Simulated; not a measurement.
## Relativistic treatment of TiOs

```
CELL_PARAMETERS angstrom
3.08000 0.00000 0.00000
0.00000 3.08000 0.00000
0.00000 0.00000 3.08000
ATOMIC_POSITIONS crystal
Ti 0.50000 0.50000 0.50000
Os 0.00000 0.00000 0.00000
```

Atom numbers follow the list: Ti1, Os2.

The cell is COD entry 1537945, as deposited and not checked against the literature; nothing was relaxed.

One fixed cell is solved with PBE by full-potential LAPW under different relativistic treatments. Pressure is positive in compression.

The runs use a Γ-centred 13×13×13 k mesh, Fermi–Dirac smearing of 0.03 eV, basis error target 0.5 meV/atom, no spin polarisation.

(1) Order the settings by the pressure that they give at this fixed cell, lowest first.
A. non-relativistic
B. with spin–orbit coupling
C. scalar-relativistic

Answers

(1) C (3.52 GPa), B (3.63 GPa), A (16.91 GPa).

Cost: 3 timed runs behind this (inputs of 2 atoms) took 39 s to 5.9 min of wall time each, on one thread of Intel Xeon Platinum 8488C (Sapphire Rapids), where recorded. Some hosts were shared, and the program was a development build.
